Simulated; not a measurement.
# GeSe (Pnma): notebook, part 2 of 2

The steps go on from the part before.

## (3) Band structure, BLYP

File input.yaml:

```yaml
crystal:
  lattice:
    - [10.79, 0.0, 0.0]
    - [0.0, 3.82, 0.0]
    - [0.0, 0.0, 4.38]
  atoms:
    - { symbol: Se, position: [0.148, 0.25, 0.503] }
    - { symbol: Se, position: [0.648, 0.25, 0.997] }
    - { symbol: Se, position: [0.352, 0.75, 0.003] }
    - { symbol: Se, position: [0.852, 0.75, 0.497] }
    - { symbol: Ge, position: [0.879, 0.25, 0.106] }
    - { symbol: Ge, position: [0.379, 0.25, 0.394] }
    - { symbol: Ge, position: [0.621, 0.75, 0.606] }
    - { symbol: Ge, position: [0.121, 0.75, 0.894] }
hamiltonian:
  xc: blyp
  pseudopotentials: { kind: paw }
kpoints:
  mp_grid: { grid: [3, 7, 6] }
  band_path:
    path:
      - [[0.0, 0.0, 0.0], [0.0, 0.5, 0.0], [0.0, 0.5, 0.5], [0.0, 0.0, 0.5], [0.0, 0.0, 0.0], [0.5, 0.0, 0.0], [0.5, 0.5, 0.0], [0.5, 0.5, 0.5], [0.5, 0.0, 0.5], [0.5, 0.0, 0.0]]
      - [[0.0, 0.0, 0.5], [0.5, 0.0, 0.5]]
      - [[0.5, 0.5, 0.0], [0.0, 0.5, 0.0]]
      - [[0.0, 0.5, 0.5], [0.5, 0.5, 0.5]]
    npoints: 10
scf:
  occupations: { method: fermi_dirac, width: 0.05 }
  n_extra_bands: 20
output:
  forces: true
  stress: true
  eigenvalues: true
  fatbands: false
  write_density: true
  write_potential: true
  elf: true
  volumetric_format: npy
```

Potentials or basis: built-in PAW.

Launch:

```
> dft run input.yaml --threads 2 --pin off --max-ram 5120MiB --backend cpu --events-out ev --progress --plain --runs-dir out
```

What it wrote:

```text
Warning: RAYON_NUM_THREADS=2 ignored (pool sized by the plan → 2); use --threads N
scf.n_extra_bands = 20 over 60 filled bands (N_el = 120.0): the run solves 80 bands
Engine: dft, aarch64-unknown-linux-gnu
Pseudopotentials: kind: paw
Pseudopotential: Se, paw, valence charge 16, recommended cutoff 420 eV (normal), Se.paw
Pseudopotential: Ge, paw, valence charge 14, recommended cutoff 420 eV (normal), Ge.paw
Functional definition: BLYP
  parameter beta = 0.0042
  parameter a = 0.04918
  parameter b = 0.132
  parameter c = 0.2533
  parameter d = 0.349
  exchange = b88_x(beta = beta)
  correlation = lyp_c(a = a, b = b, c = c, d = d)
Crystal: 8 atoms, lattice volume = 180.534 Å³
Basis set: ecut = 420 eV, 3547 PW (Γ), exchange–correlation on 150×54×60 points (8 copies of the dense FFT grid, shifted against one another)
Bands: 80, of which v1, the nominal top of the filled ones, is band 60 counted from 1 (59 counted from 0)
Symmetry: 8 space group operations
Space group: Pnma (ITA 62), of the structure as read, at distance tolerance 5.7e-5 Å
k-points: 32 of 126
Non-local potential: Se, projectors of the file, l = 0: 2, l = 1: 2, l = 2: 3, l = 3: 1
Non-local potential: Ge, projectors of the file, l = 0: 2, l = 1: 2, l = 2: 3, l = 3: 1
PAW form: soft (Blöchl's): semilocal exchange-correlation on the pseudo side does not see the compensation charge
PAW frozen core: Se, regenerated for the run's functional, and the local potential with it (the file was generated under x = pbe(κ = 0.804, μ = 0.2195149727645171), c = pbe(β = 0.06672455060314922))
PAW frozen core: Ge, regenerated for the run's functional, and the local potential with it (the file was generated under x = pbe(κ = 0.804, μ = 0.2195149727645171), c = pbe(β = 0.06672455060314922))
PAW one-centre angular grid: Se, 590 points (default); XC on 64 Gauss nodes
PAW one-centre angular grid: Ge, 590 points (default); XC on 64 Gauss nodes
Initial density: superposition of atomic densities (neutral atoms: chi_scale 0, normalization atom), corrected by the library's trained network
Initial wavefunctions: pseudopotential atomic-orbital guess
Functional: x = b88, c = lyp
SCF iter   1: F=—  HF=-39142.753569 eV  |F-HF|=—  |Δ(HF+E_count)|=         —  Δρ=7.99e-3  dr2=1.18e-1  ethr=1.77e-3  ⟨swp⟩=5.5  Hψ=9258  notcnv=0  defer=125
preconditioner: auto → Resta (q_TF=auto, 2.549 Å⁻¹)  ε∞=2.4  [insulator: Δε(μ)=0.808 eV  Ē_g=20.839 eV  σ=0.050 eV  W_gap=1.00  n_scr=56 (ndim 8)  ℏωp=24.7 eV  f_vac=0.000  D(μ)=0.00/eV (n_scr^D=0)  ε∞_Penn≈2.4]
SCF iter   2: F=—  HF=-39142.720754 eV  |F-HF|=—  |Δ(HF+E_count)|=   3.28e-2  Δρ=3.99e-3  dr2=3.09e-2  ethr=9.82e-5  ⟨swp⟩=2.0  Hψ=3200  notcnv=0  defer=369
SCF iter   3: F=—  HF=-39142.712117 eV  |F-HF|=—  |Δ(HF+E_count)|=   8.64e-3  Δρ=5.81e-4  dr2=7.38e-4  ethr=2.57e-5  ⟨swp⟩=2.1  Hψ=4111  notcnv=0  defer=369
SCF iter   4: F=—  HF=-39142.711358 eV  |F-HF|=—  |Δ(HF+E_count)|=   7.60e-4  Δρ=3.01e-4  dr2=8.13e-5  ethr=6.15e-7  ⟨swp⟩=2.0  Hψ=4103  notcnv=0  defer=369
SCF iter   5: F=—  HF=-39142.711387 eV  |F-HF|=—  |Δ(HF+E_count)|=   2.91e-5  Δρ=5.38e-5  dr2=3.50e-6  ethr=6.77e-8  ⟨swp⟩=2.0  Hψ=4103  notcnv=0  defer=369
SCF iter   6: F=—  HF=-39142.711384 eV  |F-HF|=—  |Δ(HF+E_count)|=   3.17e-6  Δρ=2.01e-5  dr2=4.65e-7  ethr=2.92e-9  ⟨swp⟩=2.0  Hψ=4103  notcnv=0  defer=369
SCF iter   7: F=-39142.711384 eV  HF=-39142.711384 eV  |F-HF|=1.97e-8  |Δ(HF+E_count)|=   1.18e-7  Δρ=9.00e-6  dr2=8.50e-8  ethr=8.33e-11  ⟨swp⟩=13.9  Hψ=20935  notcnv=0
SCF 1 converged in 7 iterations: F = -39142.711384 eV  dr2 = 8.50e-8
NSCF: frozen V_eff on 124 k-points
SCF converged after 7 iterations
Free energy (F): -39142.711384 eV
Harris-Foulkes:  -39142.711384 eV  (|F-HF|=1.97e-8)
Internal energy: -39142.711369 eV  (E = F + TS)
E sigma→0 (E₀):  -39142.711376 eV
Entropy (-TS):   -0.000015 eV (-0.002 meV/atom)
Fermi energy:    9.623586 eV
--- Per-component energies (eV) ---
  E_band       = -2004.779591
  E_kinetic    = 923.611115
  E_local      = -18633.023220  (includes V_loc(G=0)·N_el)
  E_nonlocal   = -755.985680
  E_hartree    = 8716.031446
  E_xc         = -712.633930
  E_vxc        = -637.637745  (∫ρ·V_xc dr)
  E_paw        = -15801.287535  (= ΣΔE_a)
  E_vpaw       = -333.835872  (= ΣTr[D̂ρ^β])
  E_aug_tail   = -0.001357  (compensation charges beyond the density's cutoff)
  E_ewald      = -12880.910302
  E_core_change = 1.488094  (= ΣΔE_core)
  E_smearing   = -0.000015  (= −TS)
  E_closure    = -0.000000  (closes the sum)
  Σ components = -39142.711384   (vs F -39142.711384, Δ=0.00e0)
--- Forces (eV/Å), atoms counted from 1 ---
  atom   1  Se    -0.30443141    -0.00000000    -0.05047341
  atom   2  Se    -0.30443141     0.00000000     0.05047341
  atom   3  Se     0.30443141    -0.00000000    -0.05047341
  atom   4  Se     0.30443141     0.00000000     0.05047341
  atom   5  Ge     0.24188486    -0.00000000    -0.03384110
  atom   6  Ge     0.24188486     0.00000000     0.03384110
  atom   7  Ge    -0.24188486    -0.00000000    -0.03384110
  atom   8  Ge    -0.24188486     0.00000000     0.03384110
  max |Σ_I F_I| component: 0.00e0 eV/Å
--- Stress (GPa, compression-positive) ---
        8.683399       0.000000       0.000000
        0.000000       8.003482      -0.000000
        0.000000      -0.000000       7.313007
  P = ⅓ Tr σ = 8.0000 GPa (80.000 kbar)
--- Band table (eV; the first three rows and the last of 32) ---
  k-point 0: bands = ["-38.2787", "-38.2786", "-38.2785", "-38.2784", "-38.2775", "-38.2774", "-38.2771", "-38.2770", "-38.2440", "-38.2438", "-38.2436", "-38.2434", "-38.2362", "-38.2360", "-38.2360", "-38.2358", "-38.2263", "-38.2262", "-38.2257", "-38.2256", "-15.3883", "-15.3854", "-15.3847", "-15.3834", "-15.3830", "-15.3828", "-15.3816", "-15.3812", "-15.3558", "-15.3557", "-15.3516", "-15.3496", "-15.3493", "-15.3487", "-15.3348", "-15.3318", "-15.3306", "-15.3299", "-15.3274", "-15.3268", "-5.3605", "-4.9841", "-3.9202", "-3.3263", "0.9823", "1.6795", "3.2081", "3.7634", "3.9626", "5.4503", "5.6310", "5.7874", "5.9151", "6.3714", "7.2508", "7.4248", "7.9423", "8.1461", "8.4473", "9.1407", "9.9811", "12.0703", "12.0864", "12.1884", "12.3872", "12.7166", "12.8780", "13.5017", "14.1239", "14.6948", "14.9676", "15.2610", "16.2426", "16.3138", "16.5783", "17.1866", "17.1963", "18.1556", "18.3883", "18.3922"]
[... 3 lines left out ...]
```

It took 52 s on 2 threads of Arm Neoverse V1, shared host; peak memory 1.2 GiB.

Results:

- Free energy: -39142.7114 eV
- Pressure: 8.0 GPa
- Largest force: 0.309 eV/Å
- Band gap on the k mesh: 0.75 eV, indirect (least direct gap 0.84 eV)
- Band gap along the path: 0.76 eV, indirect (least direct gap 0.84 eV)

Forces in eV/Å, atoms in the order of the input:
```
Se  -0.304  0.000 -0.050
Se  -0.304  0.000  0.050
Se   0.304  0.000 -0.050
Se   0.304  0.000  0.050
Ge   0.242  0.000 -0.034
Ge   0.242  0.000  0.034
Ge  -0.242  0.000 -0.034
Ge  -0.242  0.000  0.034
```

Levels at the corners of the path, in eV from the valence-band top:
| point | band 56 | band 57 | band 58 | band 59 | band 60 | band 61 | band 62 | band 63 | band 64 | band 65 |
| --- | --- | --- | --- | --- | --- | --- | --- | --- | --- | --- |
| Γ | -1.80 | -1.28 | -1.08 | -0.78 | -0.08 | 0.76 | 2.85 | 2.86 | 2.96 | 3.16 |
| X | -1.94 | -1.45 | -1.45 | -1.18 | -1.18 | 1.31 | 1.31 | 1.32 | 1.32 | 1.85 |
| S | -3.36 | -2.20 | -2.20 | -1.49 | -1.49 | 3.03 | 3.03 | 3.34 | 3.34 | 5.03 |
| Y | -1.34 | -0.94 | -0.94 | -0.36 | -0.36 | 1.43 | 1.43 | 2.15 | 2.15 | 2.16 |
| Γ | -1.80 | -1.28 | -1.08 | -0.78 | -0.08 | 0.76 | 2.85 | 2.86 | 2.96 | 3.16 |
| Z | -2.05 | -1.58 | -1.58 | -0.38 | -0.38 | 2.50 | 2.50 | 2.67 | 2.67 | 3.62 |
| U | -2.24 | -1.57 | -1.57 | -1.57 | -1.57 | 1.60 | 1.60 | 1.60 | 1.60 | 2.17 |
| R | -3.96 | -1.46 | -1.46 | -1.46 | -1.46 | 2.71 | 2.71 | 2.71 | 2.71 | 4.94 |
| T | -1.83 | -0.58 | -0.58 | -0.47 | -0.47 | 1.48 | 1.48 | 2.15 | 2.15 | 2.23 |
| Z | -2.05 | -1.58 | -1.58 | -0.38 | -0.38 | 2.50 | 2.50 | 2.67 | 2.67 | 3.62 |
| Y | -1.34 | -0.94 | -0.94 | -0.36 | -0.36 | 1.43 | 1.43 | 2.15 | 2.15 | 2.16 |
| T | -1.83 | -0.58 | -0.58 | -0.47 | -0.47 | 1.48 | 1.48 | 2.15 | 2.15 | 2.23 |
| U | -2.24 | -1.57 | -1.57 | -1.57 | -1.57 | 1.60 | 1.60 | 1.60 | 1.60 | 2.17 |
| X | -1.94 | -1.45 | -1.45 | -1.18 | -1.18 | 1.31 | 1.31 | 1.32 | 1.32 | 1.85 |
| S | -3.36 | -2.20 | -2.20 | -1.49 | -1.49 | 3.03 | 3.03 | 3.34 | 3.34 | 5.03 |
| R | -3.96 | -1.46 | -1.46 | -1.46 | -1.46 | 2.71 | 2.71 | 2.71 | 2.71 | 4.94 |

Caveat: the PAW data sets come from PBE, with cores solved anew for the run's functional, which leaves a small shift of forces and pressure.

## (4) Single point, rPW86-PBE, 21.21 Å³/atom (volume scaled by 0.94)

File input.yaml:

```yaml
crystal:
  lattice:
    - [10.569734113, 0.0, 0.0]
    - [0.0, 3.7420189353, 0.0]
    - [0.0, 0.0, 4.2905871562]
  atoms:
    - { symbol: Se, position: [0.148, 0.25, 0.503] }
    - { symbol: Se, position: [0.648, 0.25, 0.997] }
    - { symbol: Se, position: [0.352, 0.75, 0.003] }
    - { symbol: Se, position: [0.852, 0.75, 0.497] }
    - { symbol: Ge, position: [0.879, 0.25, 0.106] }
    - { symbol: Ge, position: [0.379, 0.25, 0.394] }
    - { symbol: Ge, position: [0.621, 0.75, 0.606] }
    - { symbol: Ge, position: [0.121, 0.75, 0.894] }
hamiltonian:
  xc: { exchange: rpw86, correlation: pbe }
  pseudopotentials: { kind: paw }
kpoints:
  mp_grid: { grid: [3, 7, 6] }
scf:
  occupations: { method: fermi_dirac, width: 0.05 }
output:
  forces: true
  stress: true
  eigenvalues: true
```

Launch:

```
> dft run input.yaml --threads 2 --pin off --max-ram 5120MiB --backend cpu --events-out ev --progress --plain --runs-dir out
```

Wall time 13 s (2 threads of Arm Neoverse V1, shared host); peak memory 0.63 GiB.

The run converged. Its results:

| Item | Value |
| --- | --- |
| Free energy | -39316.9484 eV |
| Pressure | 12.7 GPa |
| Largest force | 0.737 eV/Å |
| Band gap on the k mesh | 0.56 eV, indirect (least direct gap 0.67 eV) |

Caveat: odd divisions of the mesh miss points on the zone boundary, where band edges often lie, so the gap on the mesh can be too wide; the PAW data sets come from PBE, with cores solved anew for the run's functional, which leaves a small shift of forces and pressure.

## (5) Single point, rPW86-PBE, 21.66 Å³/atom (volume scaled by 0.96)

input.yaml: that of step 4 with these lines changed.

```diff
@@ -2,5 +2,5 @@
   lattice:
-    - [10.569734113, 0.0, 0.0]
-    - [0.0, 3.7420189353, 0.0]
-    - [0.0, 0.0, 4.2905871562]
+    - [10.6441713128, 0.0, 0.0]
+    - [0.0, 3.7683720496, 0.0]
+    - [0.0, 0.0, 4.3208035542]
   atoms:
@@ -25 +25,5 @@
   eigenvalues: true
+  write_density: true
+  write_potential: true
+  elf: true
+  volumetric_format: npy
```

Launch:

```
> dft run input.yaml --threads 2 --pin off --max-ram 5120MiB --backend cpu --events-out ev --progress --plain --runs-dir out
```

Wall time 19 s (2 threads of Arm Neoverse V1, shared host); peak memory 0.64 GiB.

Results (log left out):

* Free energy: -39317.2122 eV
* Pressure: 10.7 GPa
* Largest force: 0.581 eV/Å
* Band gap on the k mesh: 0.61 eV, indirect (least direct gap 0.71 eV)

Caveat: odd divisions of the mesh miss points on the zone boundary, where band edges often lie, so the gap on the mesh can be too wide; the PAW data sets come from PBE, with cores solved anew for the run's functional, which leaves a small shift of forces and pressure.

## (6) Single point, rPW86-PBE, 22.12 Å³/atom (volume scaled by 0.98)

input.yaml: that of step 5 with these lines changed.

```diff
@@ -2,5 +2,5 @@
   lattice:
-    - [10.6441713128, 0.0, 0.0]
-    - [0.0, 3.7683720496, 0.0]
-    - [0.0, 0.0, 4.3208035542]
+    - [10.7175817106, 0.0, 0.0]
+    - [0.0, 3.7943616436, 0.0]
+    - [0.0, 0.0, 4.3506031411]
   atoms:
```

Potentials or basis: built-in PAW.

Launch:

```
> dft run input.yaml --threads 2 --pin off --max-ram 5120MiB --backend cpu --events-out ev --progress --plain --runs-dir out
```

It took 19 s on 2 threads of Arm Neoverse V1, shared host; peak memory 0.65 GiB.

Results (log left out):

- Free energy: -39317.4342 eV
- Pressure: 9.0 GPa
- Largest force: 0.456 eV/Å
- Band gap on the k mesh: 0.65 eV, indirect (least direct gap 0.75 eV)

Caveat: odd divisions of the mesh miss points on the zone boundary, where band edges often lie, so the gap on the mesh can be too wide; the PAW data sets come from PBE, with cores solved anew for the run's functional, which leaves a small shift of forces and pressure.

## (7) Single point, rPW86-PBE, 22.57 Å³/atom

input.yaml: that of step 6 with these lines changed.

```diff
@@ -2,5 +2,5 @@
   lattice:
-    - [10.7175817106, 0.0, 0.0]
-    - [0.0, 3.7943616436, 0.0]
-    - [0.0, 0.0, 4.3506031411]
+    - [10.79, 0.0, 0.0]
+    - [0.0, 3.82, 0.0]
+    - [0.0, 0.0, 4.38]
   atoms:
@@ -25,5 +25 @@
   eigenvalues: true
-  write_density: true
-  write_potential: true
-  elf: true
-  volumetric_format: npy
```

Launch:

```
> dft run input.yaml --threads 2 --pin off --max-ram 5120MiB --backend cpu --events-out ev --progress --plain --runs-dir out
```

It took 15 s on 2 threads of Arm Neoverse V1, shared host; peak memory 0.65 GiB.

Results (log left out):

* Free energy: -39317.6184 eV
* Pressure: 7.4 GPa
* Largest force: 0.358 eV/Å
* Band gap on the k mesh: 0.69 eV, indirect (least direct gap 0.79 eV)

Caveat: odd divisions of the mesh miss points on the zone boundary, where band edges often lie, so the gap on the mesh can be too wide; the PAW data sets come from PBE, with cores solved anew for the run's functional, which leaves a small shift of forces and pressure.

## (8) Single point, rPW86-PBE, 23.02 Å³/atom (volume scaled by 1.02)

input.yaml: that of step 7 with these lines changed.

```diff
@@ -2,5 +2,5 @@
   lattice:
-    - [10.79, 0.0, 0.0]
-    - [0.0, 3.82, 0.0]
-    - [0.0, 0.0, 4.38]
+    - [10.8614590362, 0.0, 0.0]
+    - [0.0, 3.8452987505, 0.0]
+    - [0.0, 0.0, 4.4090074679]
   atoms:
@@ -25 +25,5 @@
   eigenvalues: true
+  write_density: true
+  write_potential: true
+  elf: true
+  volumetric_format: npy
```

Launch:

```
> dft run input.yaml --threads 2 --pin off --max-ram 5120MiB --backend cpu --events-out ev --progress --plain --runs-dir out
```

It took 22 s on 2 threads of Arm Neoverse V1, shared host; peak memory 0.65 GiB.

The run converged. Its results:

| Item | Value |
| --- | --- |
| Free energy | -39317.7680 eV |
| Pressure | 5.9 GPa |
| Largest force | 0.273 eV/Å |
| Band gap on the k mesh | 0.73 eV, indirect (least direct gap 0.82 eV) |

Caveat: odd divisions of the mesh miss points on the zone boundary, where band edges often lie, so the gap on the mesh can be too wide; the PAW data sets come from PBE, with cores solved anew for the run's functional, which leaves a small shift of forces and pressure.

## (9) Single point, rPW86-PBE, 23.47 Å³/atom (volume scaled by 1.04)

input.yaml: that of step 8 with these lines changed.

```diff
@@ -2,5 +2,5 @@
   lattice:
-    - [10.8614590362, 0.0, 0.0]
-    - [0.0, 3.8452987505, 0.0]
-    - [0.0, 0.0, 4.4090074679]
+    - [10.9319899672, 0.0, 0.0]
+    - [0.0, 3.8702689226, 0.0]
+    - [0.0, 0.0, 4.4376381887]
   atoms:
```

Potentials or basis: built-in PAW.

Launch:

```
> dft run input.yaml --threads 2 --pin off --max-ram 5120MiB --backend cpu --events-out ev --progress --plain --runs-dir out
```

Wall time 21 s (2 threads of Arm Neoverse V1, shared host); peak memory 0.66 GiB.

The run converged. Its results:

```
Free energy            : -39317.8863 eV
Pressure               : 4.6 GPa
Largest force          : 0.208 eV/Å
Band gap on the k mesh : 0.77 eV, indirect (least direct gap 0.85 eV)
```

Caveat: odd divisions of the mesh miss points on the zone boundary, where band edges often lie, so the gap on the mesh can be too wide; the PAW data sets come from PBE, with cores solved anew for the run's functional, which leaves a small shift of forces and pressure.

## (10) Single point, rPW86-PBE, 23.92 Å³/atom (volume scaled by 1.06)

input.yaml: that of step 9 with these lines changed.

```diff
@@ -2,5 +2,5 @@
   lattice:
-    - [10.9319899672, 0.0, 0.0]
-    - [0.0, 3.8702689226, 0.0]
-    - [0.0, 0.0, 4.4376381887]
+    - [11.0016223539, 0.0, 0.0]
+    - [0.0, 3.8949209817, 0.0]
+    - [0.0, 0.0, 4.4659041622]
   atoms:
@@ -25,5 +25 @@
   eigenvalues: true
-  write_density: true
-  write_potential: true
-  elf: true
-  volumetric_format: npy
```

Launch:

```
> dft run input.yaml --threads 2 --pin off --max-ram 5120MiB --backend cpu --events-out ev --progress --plain --runs-dir out
```

Wall time 15 s (2 threads of Arm Neoverse V1, shared host); peak memory 0.67 GiB.

The run converged. Its results:

```yaml
Free_energy: -39317.9761 eV
Pressure: 3.4 GPa
Largest_force: 0.172 eV/Å
Band_gap_on_the_k_mesh: 0.80 eV, indirect (least direct gap 0.88 eV)
```

Caveat: odd divisions of the mesh miss points on the zone boundary, where band edges often lie, so the gap on the mesh can be too wide; the PAW data sets come from PBE, with cores solved anew for the run's functional, which leaves a small shift of forces and pressure.

## (11) Equation of state, rPW86-PBE

This step only gathers the single runs of the series.

Results:

| Property | Result |
| --- | --- |
| Equilibrium volume | 25.47 Å³/atom (rough: see the caveat) |
| Bulk modulus at fixed shape and positions | 48 GPa (rough) |

Energy against volume, from the lowest point:
```csv
volume (Å³/atom),energy (meV/atom)
21.213,128.45
21.664,95.48
22.115,67.73
22.567,44.71
23.018,26.01
23.469,11.22
23.921,0.00
```

Caveat: the potentials were made for another functional, which shifts forces and pressure; the minimum lies near or beyond the end of the volumes run; the cell was scaled at fixed shape and fractional positions, which overstates the stiffness of a crystal with free parameters, most of all of layers and chains.

## (12) Overview

| task | level | points for each segment of the path | gap on the mesh (eV) | pressure (GPa) | largest force (eV/Å) |
| --- | --- | --- | --- | --- | --- |
| band structure | PBEsol | 10 | 0.58 | -0.1 | 0.20 |
| band structure | BLYP | 10 | 0.75 | 8.0 | 0.31 |
| equation of state | rPW86-PBE | - | - | - | - |

Alike in all rows: potentials or basis built-in PAW; no spin polarisation; cell as given; k mesh 3 × 7 × 6; cutoff (eV) 420; smearing fermi-dirac 0.05 eV.

Caveats: the PAW data sets come from PBE, with cores solved anew for the run's functional, which leaves a small shift of forces and pressure (some runs); the potentials were made for another functional, which shifts forces and pressure (some runs); the minimum lies near or beyond the end of the volumes run (some runs); the cell was scaled at fixed shape and fractional positions, which overstates the stiffness of a crystal with free parameters, most of all of layers and chains (some runs).

Absolute energies hang on the potentials; compare differences alone.
